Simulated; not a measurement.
Method: DFT PBE, scalar-relativistic, plane waves, PAW. All cells share a 420 eV cutoff and Γ-centred k meshes spaced at most about 0.3 Å⁻¹ (about 0.25 or finer for metals, 2π included). No spin polarisation.

Each guess is relaxed in cell and atoms at zero pressure, on a coarse mesh first where it starts far from rest and then on a converged one. The steps can't lower the symmetry of the start, but it can rise. Energies are static (0 K, no zero-point motion).

Two unrelaxed guesses for Li3In2:

A.

Space group Pm-3m (No. 221). a = 4.682 Å, b = 4.682 Å, c = 4.682 Å, α = 90.00°, β = 90.00°, γ = 90.00°
```json
{"atom": "Li", "site": "3d", "symmetry": "4/mm.m", "x": "0.5000", "y": "0.0000", "z": "0.0000"}
{"atom": "In", "site": "1a", "symmetry": "m-3m", "x": "0.0000", "y": "0.0000", "z": "0.0000"}
{"atom": "In", "site": "1b", "symmetry": "m-3m", "x": "0.5000", "y": "0.5000", "z": "0.5000"}
```

B.

Space group Pm-3m (No. 221). a = 4.755 Å, b = 4.755 Å, c = 4.755 Å, α = 90.00°, β = 90.00°, γ = 90.00°
| atom | site | symmetry | x | y | z |
| --- | --- | --- | --- | --- | --- |
| Li | 3c | 4/mm.m | 0.0000 | 0.5000 | 0.5000 |
| In | 1a | m-3m | 0.0000 | 0.0000 | 0.0000 |
| In | 1b | m-3m | 0.5000 | 0.5000 | 0.5000 |

Question: Do they relax into the same structure? If not, which is lower?

Answer: Yes. Both fall into one structure. A: Pm-3m at 20.5 Å³/atom → Pm-3m at 27.0 Å³/atom; B: Pm-3m at 21.5 Å³/atom → Pm-3m at 27.0 Å³/atom. Conventional cell: a = 5.129 Å. Li is surrounded by 2 In at 2.56 Å, 4 In at 3.63 Å and 8 Li at 3.63 Å; In on its first site has 12 Li at 3.63 Å; In on its second site has 6 Li at 2.56 Å.

```cif
data_structure
_symmetry_space_group_name_H-M 'Pm-3m'
_symmetry_Int_Tables_number 221
_cell_length_a 5.1294
_cell_length_b 5.1294
_cell_length_c 5.1294
_cell_angle_alpha 90.000
_cell_angle_beta 90.000
_cell_angle_gamma 90.000
_cell_volume 134.96
loop_
_atom_site_label
_atom_site_type_symbol
_atom_site_symmetry_multiplicity
_atom_site_Wyckoff_symbol
_atom_site_fract_x
_atom_site_fract_y
_atom_site_fract_z
_atom_site_occupancy
Li1 Li 3 c 0.00000 0.50000 0.50000 1
In1 In 1 a 0.00000 0.00000 0.00000 1
In2 In 1 b 0.50000 0.50000 0.50000 1
```

Ends held by symmetry can be saddle points. This end isn't the lowest form computed: that has Li and In ordered on bcc sites, space group R-3m (No. 166), is reached from a cell as deposited in COD and lies 0.47 eV/atom below it. Even the lowest of the cells shown lies +0.16 eV/atom against the elements. Some candidate types were left out of the draw beforehand, so a known form may be missing.
